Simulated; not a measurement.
Input and command of a plane-wave DFT calculation:

```yaml
crystal:
  lattice:
    - [2.957934031, 0.0, 0.0]
    - [-1.4789670155, 2.5616460136, 0.0]
    - [0.0, 0.0, 4.8245277947]
  atoms:
    - { symbol: Ti, position: [0.6666666667, 0.3333333333, 0.2690183658] }
    - { symbol: Ti, position: [0.3333333333, 0.6666666667, 0.7309816342] }
    - { symbol: O, position: [0.0, 0.0, 0.0] }
basis:
  ecutwfc: 420
kpoints:
  mp_grid: { grid: [12, 12, 8] }
hamiltonian:
  xc: pbe
  dispersion: d3bj
  hubbard: { sites: [{ species: Ti, l: d, u_eff: 4.0 }] }
scf:
  occupations: { method: gaussian, width: 0.1 }
output:
  forces: true
  stress: true
  eigenvalues: true
relax:
  adjacent_minimum: "off"
  f_tol: 0.02
  max_steps: 70
  cell: { stress_tol: 0.1 }
```

```bash
dft run input.yaml --threads 2 --pin off --max-ram 5120MiB --backend cpu --events-out ev --progress --plain --runs-dir out
```

Processor: Arm Neoverse V1, 2 threads, on a host shared with other jobs.

**Question.** How long does it run, and how much memory does it take?

**Answer.** About 22 s on 2 threads of Arm Neoverse V1, with other jobs on the host, peak memory 0.45 GiB. It solves 19 bands at 131 k points (the mesh reduced by the symmetry that the task leaves, which can be less than the crystal's) with about 701 plane waves (on the last cell), in 30 SCF iterations over 5 ionic steps.
